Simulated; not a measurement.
## Calculated quadrupolar parameters for CuHgSeBr

The cell is a Materials Project structure (computed, not necessarily an observed phase), taken as it stands.

Space group Pmma (No. 51); a = 10.3074, b = 4.3280, c = 9.8233 Å.

```
site  Wyckoff  site symmetry       x       y       z
  Cu       4i            .m.  0.0990  0.0000  0.2176
 Hg5       2f            mm2  0.2500  0.5000  0.7901
 Hg6       2d          .2/m.  0.5000  0.5000  0.5000
  Se       4j            .m.  0.4977  0.5000  0.7594
Br13       2e            mm2  0.7500  0.0000  0.9777
Br15       2e            mm2  0.7500  0.0000  0.5670
```

One atom of each set is listed.

Level of theory: DFT, r2SCAN, plane waves and PAW, scalar-relativistic, 500 eV cutoff, Γ-centred 3×7×3 k-points, Fermi–Dirac smearing 0.02 eV.

C_Q = eQV_zz/h, which is 24.18 MHz for Q = 1 b and V_zz = 10²¹ V/m²; η = (V_xx − V_yy)/V_zz. ν_Q = 3|C_Q|/[2I(2I − 1)].

⁶³Cu: I = 3/2, Q = -220.0 mb; Hg-201: I = 3/2, Q = 387.0 mb; Br-79: I = 3/2, Q = 308.7 mb. Q values from Pyykkö, Mol. Phys. 116, 1328 (2018).

| site | atoms | first shell | C_Q (MHz) | η | ν_Q (MHz) |
| --- | --- | --- | --- | --- | --- |
| Cu | 4 | 2 Se at 2.41 Å, 2 Br at 2.47–2.63 Å | -11.5 | 0.22 | 5.74 |
| Hg5 | 2 | 2 Se at 2.57 Å, angle 167°; also 2 Br at 3.14 Å | -464 | 0.10 | 232 |
| Hg6 | 2 | 2 Se at 2.55 Å, angle 180° | -515 | 0.02 | 258 |
| Br13 | 2 | 2 Cu at 2.47 Å, angle 78°; also 2 Hg at 3.14 Å | 117 | 0.65 | 58.6 |
| Br15 | 2 | 2 Cu at 2.63 Å, angle 73° | -100 | 0.63 | 50.1 |

At Hg5 and Hg6 V_zz points along the line of its two bonds (within 2°) in each case. At Br13 V_zz points along the bisector of its two bonds (within 1°). At Br15 V_zz stands upright on the plane of its two bonds (within 1°).

Se has no stable isotope with a ground-state quadrupole moment in the table, so these sites are left out.

Spin–orbit coupling is left out, which by the program's warning shifts gradients at and beside heavy atoms such as Hg by some per cent, and by up to a factor of two.

Hardware: 1 thread of Arm Neoverse V2 (aarch64; 8 cores open to the job, memory cap 3.0 GiB, no GPU), a shared host with a load of 0.4 a core. Wall time 3.4 min, CPU time 3.4 min, peak memory 1.9 GiB.
